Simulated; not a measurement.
## BP: the change of energy above lowest point with volume scale

Results calculated with an electronic-structure code, not measured. Free energy against uniform scaling of the volume at fixed shape and fractions; periodic cell, basis, potentials, k mesh and filling as listed.

The cell before it is scaled or strained (space group P6_3mc, No. 186):
```
CELL_PARAMETERS angstrom
3.18830 0.00000 0.00000
-1.59420 2.76120 0.00000
0.00000 0.00000 5.29010
ATOMIC_POSITIONS crystal
B 0.66667 0.33333 0.50041
B 0.33333 0.66667 0.00041
P 0.66667 0.33333 0.87459
P 0.33333 0.66667 0.37459
```

Settings of every row: functional PBEsol; dispersion none; potentials PAW; wave cutoff 500 eV; density cutoff 2000 eV; k mesh 12x12x4; k shift 0x0x0; occupations fixed; smearing width 0 eV; spin none.

Limits: coarse k mesh, up to 40 meV an atom off; the cell comes from a prototype or a list of computed structures and needn't be the stable phase.

```
row  volume scale  V (Å³/atom)  energy above lowest point (meV/atom)
  1           0.9       10.479                                  60.2
  2         0.925        10.77                                  30.2
  3          0.95       11.061                                    11
  4         0.975       11.352                                   1.3
  5             1       11.643                                     0
  6         1.025       11.934                                   6.2
  7          1.05       12.225                                  19.1
  8         1.075       12.516                                     ?
  9           1.1       12.807                                  61.8
```

Question: what energy above lowest point should row 8 give?

Worked fit of energy above lowest point. Take u = (V_r/V)^(2/3) − 1 with V_r = 11.498 Å³ an atom, which is twice the finite (Eulerian) strain; such expansions in the strain, on which the Birch-Murnaghan equation of state is built, carry the rest volume and the bulk modulus. The shown rows have u = 0.06382, 0.04457, 0.02617, 0.00856, -0.00832, -0.02451, -0.04005, -0.06936. Least squares give energy above lowest point = −0.35 + 72.1 × u + 13842 × u² − 1684 × u³ meV/atom; a parabola predicts inner rows, each left out in turn, worse (root mean square 0.13 against 0.029 meV/atom). All shown rows lie on it to the printed digit. Its lowest point lies at u = -0.0026, or V = 11.54 Å³ an atom, and the curvature there gives the bulk modulus at fixed shape and fractions, B = (4/9)(1 + u)² E″(u)/V = 170 GPa. Letting shape and atoms relax would as a rule lower it, by much in layered, chain or molecular crystals. The withheld row has u = -0.05499, so the fit gives −0.35 + 72.1 × (-0.05499) + 13842 × (-0.05499)² − 1684 × (-0.05499)³ = 37.8 meV/atom.

The calculation gave 37.8 meV/atom. The fit meets it to the printed digit.

Run times: 9 timed runs behind this (inputs of 4 atoms) took 1.6 to 2.8 s of wall time each (median 1.9 s), on one thread of Intel Xeon at 2.3 GHz. The hosts were shared, and the program was a development build.
